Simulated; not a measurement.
# Ti3Sn: convergence with ecutrho ratio

Crystal: Ti3Sn.

```
CELL_PARAMETERS angstrom
4.15693 0.00000 0.00000
0.00000 4.15693 0.00000
0.00000 0.00000 4.15693
ATOMIC_POSITIONS crystal
Sn 0.00000 0.00000 0.00000
Ti 0.00000 0.50000 0.50000
Ti 0.50000 0.00000 0.50000
Ti 0.50000 0.50000 0.00000
```

Measurements of this composition are mostly on another form, of space group No. 194.

```yaml
Program: an electronic-structure code
Task: convergence study
Functional: HSE06
Potentials_or_basis: built-in PAW
Cutoff: 420 eV
Density_cutoff: 1680 eV
k_mesh: 4 × 4 × 4
Occupations: fermi-dirac, width 0.05 eV
Spin: no spin polarisation
```

These are the settings of the first run; the series varies ecutrho ratio, with any setting tied to it.

Hardware: 2 threads of Arm Neoverse V2, with other jobs on the host.

```tsv
ecutrho ratio	energy less the tightest run, at zero smearing (meV/atom)	SCF cycles	CPU time (s)	peak memory (GiB)
4	0.00	24	53	1.1
5	0.00	24	60	1.3
6	0.00	24	62	1.3
8	0.00	24	64	1.3
10	0.00	24	67	1.3
12	0.00	24	71	1.4
```

Against the tightest run, the energy stays within 1 meV/atom from 4 on. The tightest run that finished is the yardstick and may itself not be fully converged.

Caveat, for the tightest run too: the k mesh is coarse (spacing up to 0.38 Å⁻¹), so the values aren't converged, least of all with exact exchange.
